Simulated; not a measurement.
## Relaxing ZrTi

These are results of an electronic-structure code, DFT PBE, scalar-relativistic, plane waves, PAW, not measurements. Run with 420 eV cutoff, 15×15×8 k-mesh, Gaussian smearing of 0.10 eV, no spin polarisation.

What was changed in ZrSc: Sc → Ti on all its sites, cell and atoms relaxed.

Command:

```bash
dft run input.yaml --threads 1 --pin off --max-ram 1331MiB --backend cpu --events-out ev --progress --plain --runs-dir out
```

Input:

```yaml
crystal:
  lattice:
    - [3.2011137388, 0.0, 0.0]
    - [-1.6005568694, 2.7722458182, 0.0]
    - [0.0, 0.0, 5.0419622552]
  atoms:
    - { symbol: Zr, position: [0.6666666667, 0.3333333333, 0.0] }
    - { symbol: Ti, position: [0.0, 0.0, 0.5] }
basis:
  ecutwfc: 420
kpoints:
  mp_grid: { grid: [15, 15, 8] }
hamiltonian:
  xc: pbe
scf:
  occupations: { method: gaussian, width: 0.1 }
output:
  forces: true
  stress: true
  eigenvalues: true
relax:
  adjacent_minimum: "off"
  f_tol: 0.01
  max_steps: 60
  cell: { stress_tol: 0.1 }
```

F is the free energy. Steps run on the plane waves of an earlier cell, but the last one, and at times one on the way, on a freshly chosen basis, so a repeated geometry can differ a little in energy.

Steps:

| step | F − F(1) (eV) | largest force component (eV/Å) | V (Å³/atom) | P (GPa) |
| --- | --- | --- | --- | --- |
| 1 | 0.0000 | 0.000 | 22.372 | -7.39 |
| 2 | -0.0430 | 0.000 | 19.261 | 6.81 |
| 3 | -0.0922 | 0.000 | 20.634 | -0.67 |
| 4 | -0.0929 | 0.000 | 20.502 | -0.05 |
| 5 | -0.0925 | 0.000 | 20.502 | -0.05 |

Relaxed structure:

```yaml
crystal:
  lattice:
    - [3.10642, 0.00000, 0.00000]
    - [-1.55321, 2.69024, 0.00000]
    - [0.00000, 0.00000, 4.90658]
  atoms:
    - { symbol: Zr, position: [0.66667, 0.33333, 0.00000] }
    - { symbol: Ti, position: [0.00000, 0.00000, 0.50000] }
```

The structure is hexagonal, space group P-6m2 (No. 187). Conventional cell: a = 3.106 Å, b = 3.106 Å, c = 4.907 Å, α = 90.00°, β = 90.00°, γ = 120.00°. Zr (site symmetry -6m2) is surrounded by 6 Ti at 3.04 Å and 6 Zr at 3.11 Å. Around Ti (site symmetry -6m2) lie 6 Zr at 3.04 Å and 6 Ti at 3.11 Å.

The run converged. The run took of the order of 60 core-seconds.